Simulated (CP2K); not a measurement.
Wanted: the native input for a CP2K 2026.2 run.

```
Task                                   : band structure
Functional                             : LDA
Potentials or basis                    : GTH_POTENTIALS Ta GTH-PADE-q13, C GTH-PADE-q4; TZVP-MOLOPT-PBE-GTH basis
Density cutoff                         : 6123 eV
k mesh                                 : 10 × 10 × 6
Occupations                            : fermi-dirac, width 0.05 eV
Spin                                   : no spin polarisation
SCF solver                             : diagonalisation with k points
Quickstep method                       : GPW
EPS_DEFAULT                            : 1.0E-9
EPS_SCF                                : 1.0E-6
MAX_SCF                                : 100
SCF_GUESS                              : ATOMIC
k points reduced by the point group    : yes
Mesh centred on Gamma                  : yes
CHOLESKY                               : OFF
EPS_EIGVAL                             : 1.0E-7
MIXING METHOD                          : BROYDEN_MIXING
MIXING ALPHA                           : 0.4
NBUFFER                                : 8
NGRIDS                                 : 4
Basis sets                             : Ta TZVP-MOLOPT-PBE-GTH-q13, C TZVP-MOLOPT-PBE-GTH-q4
Potentials                             : Ta GTH-PADE-q13 of GTH_POTENTIALS, C GTH-PADE-q4 of GTH_POTENTIALS
ADDED_MOS                              : [18]
Points a segment of the path (NPOINTS) : 6
Bands added on the path                : 4
REL_CUTOFF (Ry)                        : 60 Ry
MIXING BETA (1/bohr)                   : 1.5 1/bohr
CUTOFF of the grids                    : 450 Ry
```

Crystal: Ta2C.

```
Ta C
1.0
     3.10590    0.00000    0.00000
    -1.55295    2.68979    0.00000
     0.00000    0.00000    4.94640
Ta C
2 1
Direct
  0.66667 0.33333 0.74799
  0.33333 0.66667 0.25201
  0.00000 0.00000 0.00000
```

These files were run (other wordings do the same):

ta2c_bands.inp

```
&GLOBAL
  PROJECT ta2c_bands
  RUN_TYPE ENERGY_FORCE
  PRINT_LEVEL LOW
&END GLOBAL
&FORCE_EVAL
  METHOD QS
  STRESS_TENSOR ANALYTICAL
  &DFT
    BASIS_SET_FILE_NAME BASIS_MOLOPT_UZH
    POTENTIAL_FILE_NAME GTH_POTENTIALS
    &MGRID
      CUTOFF 450
      REL_CUTOFF 60
      NGRIDS 4
    &END MGRID
    &QS
      METHOD GPW
      EPS_DEFAULT 1.0E-9
    &END QS
    &KPOINTS
      SCHEME MONKHORST-PACK 10 10 6
      GAMMA_CENTERED T
      SYMMETRY T
      SYMMETRY_BACKEND SPGLIB
    &END KPOINTS
    &SCF
      SCF_GUESS ATOMIC
      EPS_SCF 1.0E-6
      MAX_SCF 100
      ADDED_MOS 18
      CHOLESKY OFF
      EPS_EIGVAL 1.0E-7
      &DIAGONALIZATION ON
        ALGORITHM STANDARD
      &END DIAGONALIZATION
      &MIXING ON
        METHOD BROYDEN_MIXING
        ALPHA 0.4
        BETA 1.5
        NBUFFER 8
      &END MIXING
      &SMEAR ON
        METHOD FERMI_DIRAC
        ELECTRONIC_TEMPERATURE [K] 580.226
      &END SMEAR
    &END SCF
    &XC
      &XC_FUNCTIONAL
        &LDA_X
        &END LDA_X
        &LDA_C_PW
        &END LDA_C_PW
      &END XC_FUNCTIONAL
    &END XC
    &PRINT
      &KPOINTS ON
      &END KPOINTS
      &MULLIKEN ON
      &END MULLIKEN
      &MO ON
        ENERGIES T
        OCCUPATION_NUMBERS T
        &EACH
          QS_SCF 0
        &END EACH
        ADD_LAST NUMERIC
      &END MO
      &BAND_STRUCTURE
        FILE_NAME bands.bs
        ADDED_MOS 4
        &KPOINT_SET
          UNITS B_VECTOR
          NPOINTS 6
          SPECIAL_POINT GAMMA 0.00000000 0.00000000 0.00000000
          SPECIAL_POINT M 0.50000000 0.00000000 0.00000000
          SPECIAL_POINT K 0.33333333 0.33333333 0.00000000
          SPECIAL_POINT GAMMA 0.00000000 0.00000000 0.00000000
          SPECIAL_POINT A 0.00000000 0.00000000 0.50000000
          SPECIAL_POINT L 0.50000000 0.00000000 0.50000000
          SPECIAL_POINT H 0.33333333 0.33333333 0.50000000
          SPECIAL_POINT A 0.00000000 0.00000000 0.50000000
        &END KPOINT_SET
        &KPOINT_SET
          UNITS B_VECTOR
          NPOINTS 6
          SPECIAL_POINT L 0.50000000 0.00000000 0.50000000
          SPECIAL_POINT M 0.50000000 0.00000000 0.00000000
        &END KPOINT_SET
        &KPOINT_SET
          UNITS B_VECTOR
          NPOINTS 6
          SPECIAL_POINT K 0.33333333 0.33333333 0.00000000
          SPECIAL_POINT H 0.33333333 0.33333333 0.50000000
        &END KPOINT_SET
      &END BAND_STRUCTURE
    &END PRINT
  &END DFT
  &SUBSYS
    &CELL
      A 3.1059000000 0.0000000000 0.0000000000
      B -1.5529500000 2.6897883016 0.0000000000
      C 0.0000000000 0.0000000000 4.9464000000
      PERIODIC XYZ
    &END CELL
    &COORD
      Ta  1.5529500002 0.8965961004 3.6998577360
      Ta  -0.0000000002 1.7931922012 1.2465422640
      C   0.0000000000 0.0000000000 0.0000000000
    &END COORD
    &KIND Ta
      BASIS_SET TZVP-MOLOPT-PBE-GTH-q13
      POTENTIAL GTH-PADE-q13
    &END KIND
    &KIND C
      BASIS_SET TZVP-MOLOPT-PBE-GTH-q4
      POTENTIAL GTH-PADE-q4
    &END KIND
    &PRINT
      &ATOMIC_COORDINATES ON
      &END ATOMIC_COORDINATES
      &CELL ON
      &END CELL
    &END PRINT
  &END SUBSYS
  &PRINT
    &FORCES ON
    &END FORCES
    &STRESS_TENSOR ON
    &END STRESS_TENSOR
  &END PRINT
&END FORCE_EVAL
```

Potentials or basis: GTH_POTENTIALS Ta GTH-PADE-q13, C GTH-PADE-q4; TZVP-MOLOPT-PBE-GTH basis.

The run is started by

```bash
$ OMP_NUM_THREADS=1 cp2k.psmp -i ta2c_bands.inp -o ta2c_bands.out
```

It gave:

* Pressure: -20.7 GPa
* Largest force: 1.400 eV/Å
* Band gap on the k mesh: none (metal or under the smearing width)
* Mulliken charges: Ta +0.66; C -1.32 e

Caveat: Mulliken charges move with the basis; so large a pressure means that the cell lies far from this level's equilibrium, or that cutoff or potentials fall short; spin-orbit coupling is left out, which moves the levels of the heavy elements; the basis of atomic orbitals isn't converged, which shifts pressures, moduli and gaps; forces of over 1 eV/Å show positions far from the minimum, so gaps and moduli don't describe the material at rest.

It took 120 s on 1 thread of Arm Neoverse V1, with other jobs on the host, peak memory 0.42 GiB.
